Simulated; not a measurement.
**ZrZnN$_{2}$: what symmetry allows forces and stress to be**

```xyz
4
Lattice="3.2813 0.0000 0.0000 -1.6406 2.8417 0.0000 0.0000 0.0000 5.2823" Properties=species:S:1:pos:R:3 pbc="T T T"
Zr    0.0000    0.0000    0.0113
Zn    1.6406    0.9472    2.3772
N     0.0000    2.0444    1.3760
N     1.6406    0.9472    4.3173
```

These are results of an electronic-structure code, DFT PBEsol, scalar-relativistic, plane waves, PAW, not measurements.

Cutoff 420 eV; k points 9×9×6 on the computed 4-atom cell (Γ-centred); Gaussian smearing, width 0.02 eV; no spin polarisation.

This distorted cell has space group Cm, with 2 operations.

Without a calculation: in which directions can each atom feel a force?

A force must be left unchanged by every operation that keeps its atom in place, so it lies in the space that those operations leave fixed. Atoms that the group maps onto each other feel forces of one size.
```json
{"atom": "Zr1", "site symmetry": "m", "operations at the site": "2", "equivalent to atom": "1", "allowed force (Cartesian)": "in the plane normal to (1.00, 0.00, 0.00)"}
{"atom": "Zn2", "site symmetry": "m", "operations at the site": "2", "equivalent to atom": "2", "allowed force (Cartesian)": "in the plane normal to (1.00, 0.00, 0.00)"}
{"atom": "N3", "site symmetry": "m", "operations at the site": "2", "equivalent to atom": "3", "allowed force (Cartesian)": "in the plane normal to (1.00, 0.00, 0.00)"}
{"atom": "N4", "site symmetry": "m", "operations at the site": "2", "equivalent to atom": "4", "allowed force (Cartesian)": "in the plane normal to (1.00, 0.00, 0.00)"}
```

That leaves 8 independent force components of 12, tied by 2 conditions that the forces sum to zero, so 6 remain. A relaxation in this cell that keeps the symmetry moves the atoms in these directions alone.

And the stress tensor?

It must be invariant under the point group, which leaves 4 independent components: xz, xy vanish.

Do the computed values obey this?

Yes. Forces (eV/Å):
```
Zr1  0.000 -0.103  0.007
Zn2  0.000  0.444  0.110
N3   0.000 -0.870 -0.108
N4   0.000  0.528 -0.009
```

Stress (GPa, compression positive, xx yy zz yz xz xy): -3.25 -2.04 -2.99 -1.41 0.00 0.00. The program imposes the same operations on density, forces and stress, so this confirms the analysis and is no independent test of the calculation.

Timing: the PBEsol single point behind this (4 atoms in its input) took 13 s of wall time on one thread (processor not recorded). The program was a development build.
